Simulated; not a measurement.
## KCl: the effect of functional

KCl:

```xyz
2
Lattice="3.8646 0.0000 0.0000 0.0000 3.8646 0.0000 0.0000 0.0000 3.8646" Properties=species:S:1:pos:R:3 pbc="T T T"
K     0.0000    0.0000    0.0000
Cl    1.9323    1.9323    1.9323
```

Measurements of this composition are mostly on another form, of space group No. 225.

The cell isn't the ideal one: volume scaled by 1.02.

Alike in all runs:

- Program: an electronic-structure code
- Task: single point
- Potentials or basis: all-electron LAPW, scalar-relativistic
- Basis error allowed: 0.001 eV/atom
- k mesh: 7 × 7 × 7
- Occupations: fermi-dirac, width 0.05 eV
- Spin: no spin polarisation

| functional | cutoff | gap on the mesh (eV) | pressure (GPa) |
| --- | --- | --- | --- |
| LDA | 123 eV (chosen from the basis error) | 4.31 | -3.4 |
| PBEsol | 124 eV (chosen from the basis error) | ? | ? |
| r2SCAN | 124 eV (chosen from the basis error) | 5.49 | -1.4 |

Task: What does the run with functional PBEsol give?

Result: gap on the mesh 4.57 eV; pressure -1.7 GPa.

Caveats: an odd mesh through Γ misses points on the zone boundary, where band edges often lie.

Wall-clock times with 2 atoms in the input: LDA single point, 3.5 s; PBEsol single point, 3.8 s; r2SCAN single point, 5.8 s. They ran on one thread of Arm Neoverse V1. The times give a sense of scale, and aren't a controlled comparison. The hosts were shared, and the program was a development build.
